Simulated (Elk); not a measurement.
**Polar Kerr spectrum of NdAl (Pm-3m)**

```yaml
crystal:
  lattice:
    - [3.73000, 0.00000, 0.00000]
    - [0.00000, 3.73000, 0.00000]
    - [0.00000, 0.00000, 3.73000]
  atoms:
    - { symbol: Nd, position: [0.50000, 0.50000, 0.50000] }
    - { symbol: Al, position: [0.00000, 0.00000, 0.00000] }
```

The source of the geometry is a structure as deposited in COD; atoms and cell stay fixed.

Functional, mesh and filling: LDA, 8×8×8 k mesh, Fermi–Dirac smearing of 0.05 eV. Elk is version 11.2.3 with local patches, all-electron APW+lo. Site moments are integrated in spheres about the atoms. Seed fields start moments on Nd1↑.

Spin–orbit coupling is on, with moments along z. The ground state is converged again, to looser thresholds, on a 12×12×12 mesh, where the moments are read and the optical conductivity of independent particles is summed with a Lorentzian width of 0.4 eV and a Drude term of the same width. θ + iε = −σxy/(σxx √(1 + 4πiσxx/ω)) for light along z, polarised along x, and the spin magnetisation along +z, which has the majority spins' angular momentum along −z.

```
ħω (eV)  rotation θ (°)  ellipticity ε (°)  Re σxx (10¹⁵ s⁻¹)  ω Im σxy (10³⁰ s⁻²)
   0.40          +0.248             -0.211               4.44               -0.065
   0.60          +0.429             -0.163               4.03               -0.137
   0.80          +0.510             +0.008               4.03               -0.220
   1.00          +0.461             +0.157               4.19               -0.286
   1.20          +0.368             +0.225               4.46               -0.326
   1.40          +0.299             +0.239               4.86               -0.366
   1.60          +0.255             +0.251               5.24               -0.413
   1.80          +0.210             +0.262               5.49               -0.431
   2.00          +0.169             +0.272               5.55               -0.407
   2.20          +0.118             +0.283               5.41               -0.326
   2.39          +0.058             +0.284               5.10               -0.198
   2.59          -0.018             +0.264               4.78               -0.057
   2.79          -0.080             +0.200               4.61               +0.056
   2.99          -0.097             +0.131               4.53               +0.108
   3.19          -0.102             +0.081               4.45               +0.138
   3.39          -0.104             +0.027               4.27               +0.156
   3.59          -0.086             -0.029               3.98               +0.124
   3.79          -0.047             -0.079               3.67               +0.053
   3.99          +0.022             -0.100               3.43               -0.045
   4.19          +0.087             -0.061               3.31               -0.116
   4.39          +0.095             +0.013               3.29               -0.117
   4.59          +0.042             +0.066               3.23               -0.045
   4.79          -0.037             +0.069               3.14               +0.054
   4.99          -0.102             +0.012               3.08               +0.125
   5.19          -0.110             -0.059               3.07               +0.128
   5.39          -0.090             -0.106               3.13               +0.107
   5.59          -0.066             -0.126               3.22               +0.079
   5.79          -0.067             -0.133               3.25               +0.075
   5.99          -0.072             -0.161               3.19               +0.063
   6.19          -0.062             -0.182               3.06               +0.023
   6.39          -0.074             -0.197               2.88               +0.007
   6.59          -0.090             -0.241               2.66               -0.026
   6.78          -0.083             -0.301               2.39               -0.107
   6.98          -0.056             -0.359               2.14               -0.197
```

Task: What spin and orbital moments go with this spectrum?

Result: Site moments (μB): Nd1 3.34, Al2 0.00. Cell moment 3.55 μB. Orbital moments in the spheres (μB, signed like the spin moments): Nd1 -2.580, Al2 -0.002.

Elk makes no search for lower states. An unnamed-code run of the same cell ends with similar spin moments, but no second code checked the orbital moments or the optical spectrum, which moves with the basis, the empty states and the mesh. Without U a semilocal functional puts the f levels too near the Fermi level, which can change moments and the order of magnetic states; site and cell moments are spin moments. With open f shells a run can end in a state that isn't the lowest. Elk adds the coupling by second variation, which makes splittings of heavy p states low. The state reached may lie above the lowest one, so it isn't offered as the ground state. The magnetic state is the one that this cell and start allow. It needn't be the compound's measured order, which may need a larger cell or be absent.

Cost: the Elk run behind this (2 atoms in its input) took 4.3 min of wall time on 2 threads of Intel Xeon Platinum 8488C (Sapphire Rapids). Launch command: `OMP_NUM_THREADS=2 elk`. The host was shared with other jobs, which can slow a run.
